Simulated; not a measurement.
# Band structure of NaH

```yaml
crystal:
  lattice:
    - [0.00000, 2.44000, 2.44000]
    - [2.44000, 0.00000, 2.44000]
    - [2.44000, 2.44000, 0.00000]
  atoms:
    - { symbol: Na, position: [0.00000, 0.00000, 0.00000] }
    - { symbol: H, position: [0.50000, 0.50000, 0.50000] }
```

Atoms are numbered in the order listed.

The cell is COD entry 9008680, as deposited and not checked against the literature; nothing was relaxed.

Computed with DFT, r2SCAN, all-electron LAPW, scalar-relativistic.

Settings: a Γ-centred 9×9×9 k mesh, Fermi–Dirac smearing of 0.03 eV, basis error target 1 meV/atom, no spin polarisation.

Points in fractions of the reciprocal vectors of this cell: Γ (0, 0, 0), X (0.5, 0, 0.5), U (0.625, 0.25, 0.625), K (0.375, 0.375, 0.75), L (0.5, 0.5, 0.5), W (0.5, 0.25, 0.75). The path runs Γ–X–U–K–Γ–L–W–X. Energies are in eV from the top of the valence band; (×n) counts levels within 4 meV of each other, which need not be degenerate by symmetry.

(1) Metal or insulator at this level of theory?

(2) Tabulate bands 3 to 7, counted from the lowest band of the run, along the path.

Results:

(1) An insulator or semiconductor: gap 4.31 eV, indirect from W (0.5, 0.25, 0.75) to L (0.5, 0.5, 0.5).

(2) 
```json
{"k (1/Å)": "0.00", "point": "Γ", "band 3": "-22.95", "band 4": "-22.95", "band 5": "-3.50", "band 6": "11.15", "band 7": "16.36"}
{"k (1/Å)": "0.26", "point": "", "band 3": "-22.95", "band 4": "-22.95", "band 5": "-3.27", "band 6": "10.42", "band 7": "14.62"}
{"k (1/Å)": "0.52", "point": "", "band 3": "-22.96", "band 4": "-22.96", "band 5": "-2.63", "band 6": "8.86", "band 7": "13.02"}
{"k (1/Å)": "0.77", "point": "", "band 3": "-22.97", "band 4": "-22.97", "band 5": "-1.67", "band 6": "7.17", "band 7": "11.75"}
{"k (1/Å)": "1.03", "point": "", "band 3": "-22.97", "band 4": "-22.97", "band 5": "-0.66", "band 6": "5.74", "band 7": "10.98"}
{"k (1/Å)": "1.29", "point": "X", "band 3": "-22.98", "band 4": "-22.98", "band 5": "-0.16", "band 6": "5.10", "band 7": "10.72"}
{"k (1/Å)": "1.38", "point": "", "band 3": "-22.98", "band 4": "-22.98", "band 5": "-0.15", "band 6": "5.13", "band 7": "10.04"}
{"k (1/Å)": "1.47", "point": "", "band 3": "-22.98", "band 4": "-22.98", "band 5": "-0.13", "band 6": "5.21", "band 7": "9.14"}
{"k (1/Å)": "1.56", "point": "", "band 3": "-22.98", "band 4": "-22.97", "band 5": "-0.11", "band 6": "5.36", "band 7": "8.29"}
{"k (1/Å)": "1.65", "point": "", "band 3": "-22.99", "band 4": "-22.97", "band 5": "-0.09", "band 6": "5.56", "band 7": "7.54"}
{"k (1/Å)": "1.74", "point": "U", "band 3": "-22.99", "band 4": "-22.97", "band 5": "-0.11", "band 6": "5.81", "band 7": "6.92"}
{"k (1/Å)": "1.90", "point": "", "band 3": "-22.99", "band 4": "-22.97", "band 5": "-0.13", "band 6": "5.94", "band 7": "6.81"}
{"k (1/Å)": "2.06", "point": "", "band 3": "-22.99", "band 4": "-22.97", "band 5": "-0.15", "band 6": "5.94", "band 7": "6.98"}
{"k (1/Å)": "2.22", "point": "", "band 3": "-22.99", "band 4": "-22.97", "band 5": "-0.15", "band 6": "5.94", "band 7": "6.98"}
{"k (1/Å)": "2.37", "point": "", "band 3": "-22.99", "band 4": "-22.97", "band 5": "-0.13", "band 6": "5.94", "band 7": "6.81"}
{"k (1/Å)": "2.53", "point": "K", "band 3": "-22.99", "band 4": "-22.97", "band 5": "-0.11", "band 6": "5.81", "band 7": "6.92"}
{"k (1/Å)": "2.80", "point": "", "band 3": "-22.99", "band 4": "-22.96", "band 5": "-0.52", "band 6": "6.07", "band 7": "6.93"}
{"k (1/Å)": "3.08", "point": "", "band 3": "-22.97", "band 4": "-22.96", "band 5": "-1.49", "band 6": "6.75", "band 7": "8.59"}
{"k (1/Å)": "3.35", "point": "", "band 3": "-22.96", "band 4": "-22.95", "band 5": "-2.52", "band 6": "8.40", "band 7": "10.79"}
{"k (1/Å)": "3.62", "point": "", "band 3": "-22.95", "band 4": "-22.95", "band 5": "-3.24", "band 6": "10.28", "band 7": "13.54"}
{"k (1/Å)": "3.90", "point": "Γ", "band 3": "-22.95", "band 4": "-22.95", "band 5": "-3.50", "band 6": "11.15", "band 7": "16.36"}
{"k (1/Å)": "4.12", "point": "", "band 3": "-22.95", "band 4": "-22.95", "band 5": "-3.33", "band 6": "10.53", "band 7": "14.16"}
{"k (1/Å)": "4.34", "point": "", "band 3": "-22.95", "band 4": "-22.95", "band 5": "-2.83", "band 6": "8.81", "band 7": "12.66"}
{"k (1/Å)": "4.57", "point": "", "band 3": "-22.96", "band 4": "-22.96", "band 5": "-2.09", "band 6": "6.74", "band 7": "11.93"}
{"k (1/Å)": "4.79", "point": "", "band 3": "-22.96", "band 4": "-22.96", "band 5": "-1.26", "band 6": "5.03", "band 7": "11.58"}
{"k (1/Å)": "5.01", "point": "L", "band 3": "-22.96", "band 4": "-22.96", "band 5": "-0.84", "band 6": "4.31", "band 7": "11.47"}
{"k (1/Å)": "5.19", "point": "", "band 3": "-22.96", "band 4": "-22.96", "band 5": "-0.77", "band 6": "4.44", "band 7": "10.53"}
{"k (1/Å)": "5.38", "point": "", "band 3": "-22.97", "band 4": "-22.96", "band 5": "-0.59", "band 6": "4.81", "band 7": "9.04"}
{"k (1/Å)": "5.56", "point": "", "band 3": "-22.98", "band 4": "-22.97", "band 5": "-0.34", "band 6": "5.41", "band 7": "7.74"}
{"k (1/Å)": "5.74", "point": "", "band 3": "-22.99", "band 4": "-22.97", "band 5": "-0.10", "band 6": "6.11", "band 7": "6.85"}
{"k (1/Å)": "5.92", "point": "W", "band 3": "-23.00", "band 4": "-22.98", "band 5": "0.00", "band 6": "6.53", "band 7": "6.53"}
{"k (1/Å)": "6.05", "point": "", "band 3": "-22.99", "band 4": "-22.98", "band 5": "-0.02", "band 6": "6.01", "band 7": "7.17"}
{"k (1/Å)": "6.18", "point": "", "band 3": "-22.99", "band 4": "-22.98", "band 5": "-0.06", "band 6": "5.61", "band 7": "7.92"}
{"k (1/Å)": "6.31", "point": "", "band 3": "-22.98", "band 4": "-22.98", "band 5": "-0.10", "band 6": "5.33", "band 7": "8.80"}
{"k (1/Å)": "6.44", "point": "", "band 3": "-22.98", "band 4": "-22.98", "band 5": "-0.14", "band 6": "5.16", "band 7": "9.80"}
{"k (1/Å)": "6.57", "point": "X", "band 3": "-22.98", "band 4": "-22.98", "band 5": "-0.16", "band 6": "5.10", "band 7": "10.72"}
```

Timing: the run behind this (2 atoms in its input) took 3.2 s (wall time) on one thread of Intel Xeon Platinum 8488C (Sapphire Rapids), with a peak memory of 0.28 GiB. Launch command: `dft run input.yaml --threads 1 --pin off --max-ram 2048MiB --backend cpu --events-out ev --progress --plain --runs-dir out`. The host was shared, so the time is rough. The program was a development build.
